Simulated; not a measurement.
## What moves the field gradients of SiP₂O₇?

Cell of run 1: a COD entry.

Space group P2_1/c (No. 14); a = 4.3042, b = 7.1505, c = 6.2987 Å, β = 103.80°.

| site | Wyckoff | site symmetry | x | y | z |
| --- | --- | --- | --- | --- | --- |
| Si | 2b | -1 | 0.5000 | 0.5000 | 0.5000 |
| P | 4e | 1 | 0.8871 | 0.6117 | 0.1829 |
| O7 | 4e | 1 | 0.6495 | 0.4887 | 0.2626 |
| O11 | 4e | 1 | 0.7359 | 0.7930 | 0.0911 |
| O15 | 4e | 1 | 0.1901 | 0.6434 | 0.3610 |
| O19 | 2c | -1 | 0.0000 | 0.5000 | 0.0000 |

One atom of each set is listed.

Relaxed positions (PBE, cell held):

Si (0.5000, 0.5000, 0.5000)
P (0.8865, 0.6120, 0.1837)
O7 (0.6455, 0.4877, 0.2601)
O11 (0.7370, 0.7946, 0.0906)
O15 (0.1899, 0.6460, 0.3628)
O19 (0.0000, 0.5000, 0.0000)

All runs are DFT with the program (plane waves and PAW, scalar-relativistic unless spin–orbit coupling is named, Γ-centred meshes, Fermi–Dirac smearing where given) in this cell.

Run 1: PBE, gradients read without the response of the cores, atoms as given; 420 eV, 6×3×4 k-points, smearing 0.02 eV.
Run 2: PBE, gradients read without the response of the cores, atoms relaxed; 420 eV, 6×3×4 k-points, smearing 0.02 eV.
Run 3: r2SCAN, gradients read without the response of the cores, at the relaxed atoms; 500 eV, 6×3×4 k-points, smearing 0.02 eV.

| run | O7 V_zz (η) | O11 V_zz (η) | O15 V_zz (η) | O19 V_zz (η) |
| --- | --- | --- | --- | --- |
| 1 | 12.55 (0.42) | 14.03 (0.15) | 12.78 (0.33) | 17.18 (0.05) |
| 2 | ? | ? | ? | ? |
| 3 | 12.66 (0.45) | 14.45 (0.14) | 12.99 (0.34) | 17.74 (0.04) |

V_zz in 10²¹ V/m²; 4 of the 6 sets of like atoms are followed.

Q: Estimate the row of run 2.

A: O7: 12.47 (0.45); O11: 14.24 (0.14); O15: 12.78 (0.34); O19: 17.41 (0.04). It lies nearest to run 3, from whose tensors on these sites it differs by 0.33 at most (largest principal value of the difference, on O19). Taken one at a time, the positions of the atoms (as given or relaxed) move the tensors on these sites by up to 0.45 (largest principal value of the change, on O7), the functional (r2SCAN with its higher cutoff) by 0.33 (O19).

In runs 1, 3 the atoms aren't at the calculated equilibrium (largest force 0.38, 0.52 eV/Å). The cell isn't the equilibrium one in runs 1, 2 (calculated pressure 8, 6 GPa), and the entry's cell may itself be off.

Timing: 3 timed runs behind this (inputs of 20 atoms) took 26 to 59 s of wall time each, on one thread of Intel Xeon 6975P-C (Granite Rapids). Launch command: `dft run input.yaml --threads 1 --pin off --max-ram 3072MiB --backend cpu --events-out ev --progress --plain --runs-dir out`. The hosts were shared, and the program was a development build.
